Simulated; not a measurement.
## How far is PAW off for FeRh?

```yaml
crystal:
  lattice:
    - [2.99300, 0.00000, 0.00000]
    - [0.00000, 2.99300, 0.00000]
    - [0.00000, 0.00000, 2.99300]
  atoms:
    - { symbol: Fe, position: [0.00000, 0.00000, 0.00000] }
    - { symbol: Rh, position: [0.50000, 0.50000, 0.50000] }
```

Atom numbers follow the list: Fe1, Rh2.

The cell is COD entry 1541194, as deposited and not checked against the literature; nothing was relaxed.

Other magnetic orders may lie lower; this is the state that the run reached.

Methods: DFT, PBE, PAW with the program's default frozen-core files, scalar-relativistic; DFT, PBE, all-electron LAPW, scalar-relativistic.

For PAW: a Γ-centred 11×11×11 k mesh, Fermi–Dirac smearing of 0.08 eV, cutoff 420 eV, spin-polarised from start moments Fe1 3 μB. LAPW targets a basis error of 0.5 meV/atom. The runs share mesh, smearing and spin set-up. Plane-wave (PAW) pressures include the program's estimate of the Pulay term.

Stress and pressure are positive in compression.

Levels count from the Fermi level.

PAW results:

| quantity | PAW |
| --- | --- |
| pressure (GPa) | 3.20 |
| moment of the cell (μB) | 4.228 |
| highest filled spin-up level at M (eV) | -0.255 |
| lowest empty spin-up level at M (eV) | 0.238 |
| highest filled spin-up level at X (eV) | -1.208 |
| lowest empty spin-up level at X (eV) | 0.773 |

Task: What does full-potential LAPW give for the same quantities?

Result: 
```
                              quantity    LAPW
                        pressure (GPa)    3.13
               moment of the cell (μB)   4.228
highest filled spin-up level at M (eV)  -0.253
  lowest empty spin-up level at M (eV)   0.236
highest filled spin-up level at X (eV)  -1.213
  lowest empty spin-up level at X (eV)   0.768
```

Run times: of two timed runs behind this (inputs of 2 atoms), the shorter needed 16 s of wall time and the longer 31 s, on one thread (processor not recorded). The program was a development build.
